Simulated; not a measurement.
## Ti₂Cd: eigenvalues along the path

```
Ti Cd
1.0
    -1.43250    1.43250    6.71000
     1.43250   -1.43250    6.71000
     1.43250    1.43250   -6.71000
Ti Cd
2 1
Direct
  0.32400 0.32400 0.00000
  0.67600 0.67600 0.00000
  0.00000 0.00000 0.00000
```

Atoms are numbered in the order listed.

The cell is COD entry 1525205, as deposited and not checked against the literature; nothing was relaxed.

Level of theory: DFT, PBE, all-electron LAPW, scalar-relativistic.

Numerical set-up: a Γ-centred 12×12×16 k mesh, Fermi–Dirac smearing of 0.08 eV, basis error target 0.5 meV/atom, no spin polarisation; this mesh doesn't keep the crystal's whole symmetry, which leaves small spurious terms.

Path points, in fractions of the reciprocal vectors: Γ (0.000, 0.000, 0.000), X (0.000, 0.000, 0.500), P (0.250, 0.250, 0.250), N (0.000, 0.500, 0.000), M (0.500, 0.500, -0.500), S (0.261, 0.739, -0.261), S0 (-0.261, 0.261, 0.261). Levels in eV from the Fermi level; bands 13 to 25, counted from the lowest band of the run. The gap is zero.

```
# k(1/Å) point b13 b14 b15 b16 b17 b18 b19 b20 b21 b22 b23 b24 b25
0.000 Γ -9.65 -9.24 -8.25 -8.25 -7.97 -7.58 -3.59 -3.21 -1.41 -0.67 0.02 1.41 1.41
0.194 - -9.59 -9.17 -8.30 -8.28 -8.02 -7.44 -3.43 -3.10 -1.33 -0.61 0.08 1.32 1.51
0.388 - -9.41 -9.01 -8.41 -8.35 -8.16 -7.00 -2.98 -2.79 -1.10 -0.45 0.25 1.11 1.39
0.582 - -9.13 -8.82 -8.56 -8.47 -8.37 -6.24 -2.33 -2.31 -0.78 -0.25 0.49 0.88 1.08
0.775 - -8.76 -8.74 -8.70 -8.60 -8.54 -5.19 -1.86 -1.64 -0.55 -0.11 0.68 0.68 0.86
0.969 - -8.99 -8.81 -8.73 -8.44 -8.33 -3.94 -1.56 -1.42 -0.60 0.18 0.27 0.64 1.32
1.163 - -9.25 -8.88 -8.84 -8.33 -7.93 -2.75 -1.70 -1.46 -0.77 0.27 0.38 0.80 2.10
1.357 - -9.42 -8.92 -8.91 -8.27 -7.61 -2.13 -2.01 -1.43 -0.91 0.09 1.02 1.39 2.17
1.551 X -9.48 -8.94 -8.94 -8.24 -7.50 -2.13 -2.04 -1.39 -0.96 -0.03 1.66 1.77 2.11
1.580 - -9.48 -8.94 -8.94 -8.24 -7.50 -2.13 -2.04 -1.39 -0.97 -0.02 1.55 1.89 2.11
1.609 - -9.48 -8.94 -8.94 -8.24 -7.50 -2.13 -2.04 -1.38 -0.99 0.02 1.40 2.05 2.11
1.639 - -9.48 -8.94 -8.94 -8.24 -7.50 -2.13 -2.04 -1.37 -1.02 0.08 1.25 2.12 2.22
1.668 - -9.48 -8.94 -8.94 -8.24 -7.50 -2.13 -2.04 -1.35 -1.06 0.15 1.10 2.13 2.26
1.697 - -9.48 -8.94 -8.94 -8.24 -7.50 -2.13 -2.04 -1.32 -1.10 0.24 0.96 2.14 2.25
1.726 - -9.48 -8.94 -8.94 -8.24 -7.50 -2.13 -2.04 -1.30 -1.14 0.34 0.82 2.15 2.24
1.756 - -9.48 -8.94 -8.94 -8.24 -7.50 -2.13 -2.04 -1.26 -1.19 0.45 0.69 2.15 2.23
1.785 P -9.48 -8.94 -8.94 -8.24 -7.50 -2.13 -2.04 -1.23 -1.23 0.57 0.57 2.16 2.23
1.922 - -9.45 -8.94 -8.91 -8.25 -7.56 -2.08 -2.03 -1.25 -1.20 0.37 0.49 2.15 2.24
2.059 - -9.36 -8.96 -8.84 -8.29 -7.72 -2.02 -1.97 -1.31 -1.13 -0.09 0.37 2.05 2.12
2.196 - -9.22 -8.99 -8.72 -8.38 -7.93 -2.06 -1.81 -1.36 -1.05 -0.64 0.34 1.58 1.74
2.333 - -9.04 -9.03 -8.58 -8.57 -8.09 -2.21 -1.78 -1.36 -1.12 -0.90 0.37 1.12 1.19
2.470 - -9.06 -8.85 -8.83 -8.43 -8.17 -2.38 -2.10 -1.38 -1.19 -0.78 0.30 0.68 0.99
2.607 - -9.09 -9.07 -8.67 -8.30 -8.21 -2.53 -2.50 -1.48 -1.24 -0.60 0.25 0.36 1.08
2.744 - -9.23 -9.11 -8.54 -8.23 -8.21 -2.78 -2.62 -1.60 -1.31 -0.52 0.27 0.29 1.16
2.881 N -9.28 -9.12 -8.50 -8.24 -8.17 -2.87 -2.66 -1.65 -1.35 -0.52 0.30 0.32 1.19
3.022 - -9.29 -9.09 -8.48 -8.27 -8.18 -3.75 -2.23 -1.71 -1.00 -0.49 0.07 0.53 1.22
3.162 - -9.32 -9.01 -8.42 -8.37 -8.19 -4.74 -2.38 -1.72 -0.59 -0.32 0.00 0.69 1.28
3.302 - -9.36 -8.88 -8.52 -8.34 -8.20 -5.63 -2.71 -1.82 -0.67 -0.37 0.43 0.75 1.36
3.442 - -9.41 -8.72 -8.71 -8.24 -8.21 -6.36 -3.03 -2.07 -0.87 -0.43 0.48 0.95 1.41
3.582 - -9.48 -8.92 -8.55 -8.23 -8.14 -6.91 -3.30 -2.43 -1.08 -0.48 0.30 1.25 1.43
3.722 - -9.55 -9.10 -8.40 -8.24 -8.05 -7.29 -3.49 -2.80 -1.25 -0.56 0.15 1.42 1.44
3.862 - -9.62 -9.20 -8.29 -8.25 -7.99 -7.51 -3.58 -3.09 -1.37 -0.64 0.05 1.41 1.41
4.003 Γ -9.65 -9.24 -8.25 -8.25 -7.97 -7.58 -3.59 -3.21 -1.41 -0.67 0.02 1.41 1.41
4.061 - -9.65 -9.24 -8.25 -8.25 -7.97 -7.57 -3.79 -3.03 -1.41 -0.65 0.02 1.40 1.40
4.120 - -9.65 -9.24 -8.25 -8.25 -7.97 -7.53 -4.09 -2.75 -1.40 -0.58 0.02 1.39 1.39
4.178 - -9.65 -9.24 -8.25 -8.25 -7.97 -7.48 -4.40 -2.51 -1.40 -0.47 0.01 1.38 1.38
4.237 - -9.65 -9.24 -8.25 -8.25 -7.97 -7.41 -4.69 -2.31 -1.40 -0.33 0.01 1.36 1.36
4.295 - -9.65 -9.24 -8.25 -8.25 -7.97 -7.33 -4.94 -2.16 -1.39 -0.16 0.00 1.35 1.35
4.354 - -9.65 -9.24 -8.25 -8.25 -7.97 -7.26 -5.15 -2.06 -1.39 -0.02 0.00 1.33 1.33
4.412 - -9.65 -9.24 -8.25 -8.25 -7.97 -7.21 -5.28 -2.01 -1.39 -0.01 0.09 1.32 1.32
4.471 M -9.65 -9.24 -8.25 -8.25 -7.97 -7.18 -5.33 -1.99 -1.38 -0.01 0.13 1.32 1.32
4.602 - -9.62 -9.21 -8.29 -8.25 -7.99 -7.13 -5.23 -1.94 -1.35 0.01 0.14 1.27 1.33
4.732 - -9.56 -9.11 -8.40 -8.24 -8.05 -6.97 -4.97 -1.78 -1.25 -0.08 0.29 1.14 1.36
4.863 - -9.49 -8.95 -8.54 -8.23 -8.13 -6.68 -4.56 -1.56 -1.08 -0.28 0.53 0.95 1.40
4.994 - -9.43 -8.75 -8.70 -8.22 -8.22 -6.24 -4.03 -1.33 -0.88 -0.53 0.72 0.73 1.41
5.125 - -9.37 -8.86 -8.56 -8.32 -8.20 -5.64 -3.41 -1.15 -0.78 -0.68 0.43 0.77 1.38
5.256 - -9.33 -8.99 -8.40 -8.40 -8.19 -4.89 -2.77 -1.07 -0.99 -0.60 0.05 0.71 1.31
5.387 - -9.30 -9.08 -8.46 -8.30 -8.18 -4.03 -2.20 -1.30 -1.08 -0.94 0.03 0.58 1.24
5.517 S -9.28 -9.12 -8.49 -8.25 -8.17 -3.16 -2.23 -1.89 -0.96 -0.94 0.24 0.38 1.19
5.577 - -9.28 -9.12 -8.49 -8.24 -8.17 -3.09 -2.35 -1.85 -1.08 -0.79 0.26 0.36 1.19
5.637 - -9.28 -9.12 -8.49 -8.24 -8.17 -3.00 -2.48 -1.77 -1.20 -0.65 0.28 0.34 1.19
5.697 - -9.28 -9.12 -8.49 -8.24 -8.17 -2.92 -2.60 -1.69 -1.30 -0.56 0.29 0.33 1.19
5.757 - -9.28 -9.12 -8.50 -8.24 -8.17 -2.87 -2.66 -1.65 -1.35 -0.52 0.30 0.32 1.19
5.817 - -9.28 -9.12 -8.49 -8.24 -8.17 -2.92 -2.60 -1.69 -1.30 -0.56 0.29 0.33 1.19
5.876 - -9.28 -9.12 -8.49 -8.24 -8.17 -3.00 -2.48 -1.77 -1.20 -0.65 0.28 0.34 1.19
5.936 - -9.28 -9.12 -8.49 -8.24 -8.17 -3.09 -2.35 -1.85 -1.08 -0.79 0.26 0.36 1.19
5.996 S0 -9.28 -9.12 -8.49 -8.25 -8.17 -3.16 -2.23 -1.89 -0.96 -0.94 0.24 0.38 1.19
6.139 - -9.29 -9.11 -8.49 -8.26 -8.18 -3.42 -2.39 -1.86 -0.73 -0.62 0.13 0.49 1.21
6.283 - -9.31 -9.04 -8.44 -8.34 -8.18 -4.51 -2.16 -1.96 -0.50 -0.15 -0.11 0.67 1.26
6.426 - -9.35 -8.91 -8.48 -8.36 -8.19 -5.48 -2.25 -2.17 -0.62 -0.27 0.40 0.73 1.34
6.569 - -9.40 -8.75 -8.68 -8.26 -8.21 -6.27 -2.50 -2.47 -0.83 -0.39 0.48 0.92 1.40
6.713 - -9.47 -8.89 -8.58 -8.23 -8.15 -6.87 -2.90 -2.74 -1.05 -0.48 0.31 1.24 1.43
6.856 - -9.55 -9.08 -8.41 -8.24 -8.06 -7.27 -3.26 -2.98 -1.24 -0.56 0.16 1.42 1.46
6.999 - -9.62 -9.20 -8.29 -8.25 -8.00 -7.50 -3.51 -3.15 -1.36 -0.64 0.06 1.41 1.41
7.143 Γ -9.65 -9.24 -8.25 -8.25 -7.97 -7.58 -3.59 -3.21 -1.41 -0.67 0.02 1.41 1.41
```

The run behind this (3 atoms in its input) needed 3.5 min of wall time on one thread (processor not recorded). The program was a development build.
